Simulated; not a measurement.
Runs of the program on TiB2. It takes space group P6/mmm (No. 191, hexagonal). Conventional cell: a = 3.029 Å, b = 3.029 Å, c = 3.228 Å, α = 90.00°, β = 90.00°, γ = 120.00°. Ti (site symmetry 6/mmm) is surrounded by 12 B at 2.38 Å. B (site symmetry -6m2) is surrounded by 3 B at 1.75 Å.

| task | level | cutoff (eV) | basis error allowed | V0 of scaled cells (Å³/atom) | B0 (GPa) |
| --- | --- | --- | --- | --- | --- |
| equation of state | PBE | - | 0.001 eV/atom | (a) | 255 |
| equation of state | LDA | - | 0.002 eV/atom | 8.19 | 281 |
| equation of state | PBEsol | - | 0.002 eV/atom | (b) | 267 |
| equation of state | r2SCAN | - | 0.002 eV/atom | 8.51 | 263 |

Alike in all rows: potentials or basis all-electron LAPW, scalar-relativistic; no spin polarisation; cell as given; k mesh 10 × 10 × 8; smearing fermi-dirac 0.05 eV.

Q: Fill in the values left out.

A: (a) 8.56; (b) 8.38.

Caveats: the cell was scaled at fixed shape and fractional positions, which overstates the stiffness of a crystal with free parameters, most of all of layers and chains.

Not every run made on this cell is shown here.

Time and hardware: 4 timed runs behind this (inputs of 3 atoms) took 24 to 36 s of wall time each, on 2 threads of Arm Neoverse V1 or Intel Xeon Platinum 8375C (Ice Lake). Among them: LDA equation of state, 24 s; PBE equation of state, 36 s. Each time covers all that its run computed. The hosts were shared, so the times are rough. The program was a development build.
